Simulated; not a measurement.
AlInSb₂: random displacements

Method: DFT PBEsol, scalar-relativistic, plane waves, PAW. The runs took a 420 eV cutoff, a Γ-centred 8×8×6 mesh and Gaussian smearing (0.03 eV). Spin–orbit coupling is left out, which matters for the heavy elements here. No spin polarisation. Energies are free energies at this smearing, counted from the undisturbed cell; pressure is positive in compression.

Zero of the scan (as given, not relaxed at this level, and it needn't be the usual structure):

```
CELL_PARAMETERS angstrom
4.50617 0.00000 0.00000
0.00000 4.50617 0.00000
0.00000 0.00000 6.34882
ATOMIC_POSITIONS crystal
Al 0.00000 0.00000 0.00000
In 0.50000 0.50000 0.50000
Sb 0.00000 0.50000 0.23337
Sb 0.50000 0.00000 0.76663
```

The atoms are displaced (Å, in the unstrained cell):

```
atom ux uy uz
 Al1  -0.068   0.008   0.031
 In2   0.015   0.022   0.007
 Sb3   0.009   0.005   0.041
 Sb4   0.043  -0.036  -0.079
```

Strain (Voigt, engineering shear): (-0.0023, -0.0421, 0.0145, -0.1224, 0.0034, -0.0406).

Q: What are the energy change, the stress and the forces?

A: ΔE = 162.9 meV/atom; stress (xx, yy, zz, yz, xz, xy; compression positive) (-1.22, 7.77, 2.55, 8.96, 0.54, 0.63) GPa; gap on the mesh 0.14 eV.
| atom | Fx (eV/Å) | Fy | Fz |
| --- | --- | --- | --- |
| Al1 | 0.50 | -1.26 | -0.89 |
| In2 | 0.00 | -2.20 | -1.29 |
| Sb3 | 0.04 | 1.21 | 0.34 |
| Sb4 | -0.54 | 2.25 | 1.85 |

Cost: 1 run of about 1.1 core-minutes, on Arm Neoverse V1 (shared hosts).